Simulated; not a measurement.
## Sn: the effect of functional

The system is Sn.

```
CELL_PARAMETERS angstrom
-1.91958 1.91958 1.91958
1.91958 -1.91958 1.91958
1.91958 1.91958 -1.91958
ATOMIC_POSITIONS crystal
Sn 0.00000 0.00000 0.00000
```

This isn't the form of Sn at room conditions, which is tetragonal (white tin).

The cell isn't the ideal one: volume scaled by 1.04.

Alike in all runs:

| Property | Result |
| --- | --- |
| Program | unnamed code |
| Task | single point |
| Potentials or basis | all-electron LAPW, scalar-relativistic |
| Cutoff | 165 eV (chosen from the basis error) |
| Basis error allowed | 0.001 eV/atom |
| k mesh | 10 × 10 × 10 |
| Occupations | fermi-dirac, width 0.05 eV |
| Spin | no spin polarisation |

Problem. One run gave: pressure -2.4 GPa. Which functional did it use?
A. r2SCAN
B. PBEsol
C. LDA

Solution. A.

```csv
functional,pressure (GPa)
LDA,-4.8
PBEsol,-3.7
r2SCAN,-2.4
```

Cost: 3 timed runs behind this took 2 to 2.9 s of wall time each, on one thread of AMD EPYC 7R13 (Zen 3) or Intel Xeon Platinum 8559C (Emerald Rapids). The hosts were shared, so the times are rough. The program was a development build.
